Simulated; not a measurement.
## Strain and the gap of SrGaSiH (P3m1)

A 4-atom cell of SrGaSiH started from a crystallographic database with hydrogen sites as listed, relaxed with r2SCAN. It is trigonal, P3m1 (No. 156); a = 4.166 Å, c = 4.979 Å in the conventional setting, 18.71 Å³ an atom. Around Sr lie 3 H at 2.46 Å and 6 Si at 3.28–3.65 Å; around Ga lie 1 H at 1.74 Å and 3 Si at 2.46 Å; around Si lie 3 Ga at 2.46 Å and 6 Sr at 3.28–3.65 Å; around H lie 1 Ga at 1.74 Å and 3 Sr at 2.46 Å.

The axes x, y and z are those of this cell:
```xyz
4
Lattice="4.1663 0.0000 0.0000 -2.0832 3.6081 0.0000 0.0000 0.0000 4.9786" Properties=species:S:1:pos:R:3 pbc="T T T"
Sr    0.0000    0.0000   -0.0006
Ga    2.0832    1.2027    2.7384
Si    0.0000    2.4054    2.2281
H     2.0832    1.2027    4.4780
```

Unstrained: The PBE gap is indirect, 0.466 eV (k = (-0.021, 0.008, -1/2) to M), below the direct gap of 1.239 eV at M. With r2SCAN the valence top lies at k = (-0.021, 0.008, -1/2) and the conduction bottom at M, 0.689 eV higher; the smallest vertical gap, at M, is 1.448 eV. With HSE06 the valence top lies at k = (-0.021, 0.008, -1/2) and the conduction bottom at M, 0.943 eV higher; the smallest vertical gap, at M, is 1.723 eV. Meshes: PBE 12×12×6, r2SCAN 12×12×6, HSE06 6×6×4. Strains are changes of length per length. After each strain the atoms were relaxed again with r2SCAN in this cell and within any symmetry left, so distortions that break it or need a larger cell weren't tested; points keep the names that they have in the unstrained zone. Spin-unpolarised throughout; all numbers are computed.

Changes of the least gap in eV (an overlap counts as a negative gap):
```tsv
strain	volume change (%)	space group	PBE	r2SCAN	HSE06	energy rise, r2SCAN (meV/atom)
isotropic -5.26 % on every length	-15.0	P3m1	-0.027	-0.053	-0.070	104.3
biaxial +1.36 % in x and y, z held	+2.7	P3m1	-0.044	-0.045	-0.042	4.0
uniaxial +3.06 % along x	+3.1	Cm	-0.186	-0.190	-0.185	8.0
uniaxial +4.97 % along y	+5.0	Cm	-0.171	-0.177	-0.174	19.9
```

Isotropic -5.26 % on every length. HSE06: the gap goes from 0.943 to 0.873 eV (-0.070 eV); the edges go from (-0.021, 0.008, -1/2) → M to (-0.010, 0.005, -1/2) → M. Stress change with r2SCAN, compression positive: xx +16.00, yy +16.00, zz +9.04 GPa.

Biaxial +1.36 % in x and y, z held. HSE06: the gap goes from 0.943 to 0.901 eV (-0.042 eV); the edges go from (-0.021, 0.008, -1/2) → M to (-0.023, 0.005, 1/2) → M. Stress change with r2SCAN, compression positive: xx -2.37, yy -2.37, zz -0.57 GPa.

Uniaxial +3.06 % along x, other directions held. HSE06: the gap goes from 0.943 to 0.758 eV (-0.185 eV); the M points, equivalent before, split by 202 meV, and the conduction bottom lies at those like (0, 1/2, 0); the edges go from (-0.021, 0.008, -1/2) → M to (0, -0.023, 0.490) → M. Stress change with r2SCAN, compression positive: xx -4.24, yy -0.91, zz -0.60, yz +0.42 GPa.

Uniaxial +4.97 % along y, other directions held. HSE06: the gap goes from 0.943 to 0.769 eV (-0.174 eV); the edges go from (-0.021, 0.008, -1/2) → M to (-0.031, 0.016, -1/2) → M. Stress change with r2SCAN, compression positive: xx -1.39, yy -6.38, zz -0.91, yz -0.52 GPa.

Spin-orbit coupling is left out.

Where an edge lies off the special points, it is a point of the mesh or the k point where a search put PBE's edge or least direct gap, reused for the other functionals, whose own edges may lie a little apart.

Coordinates of k points refer to the reciprocal vectors of the primitive cell of the runs.

The meshes of the hybrids are coarse, so their gaps aren't converged to the digits shown.

Wall times with 4 atoms in the input: PBE single point (5 runs), 4.7 to 14 s each; r2SCAN single point (5 runs), 11 to 29 s each; HSE06 single point (5 runs), 56 to 92 s each. They ran on 4 threads of Arm Neoverse V1. Launch command: `dft run input.yaml --threads 4 --pin off --max-ram 4608MiB --backend cpu --events-out ev --progress --plain --runs-dir out`. Each time covers all that its run computed. The hosts were shared with other jobs. The program was a development build.
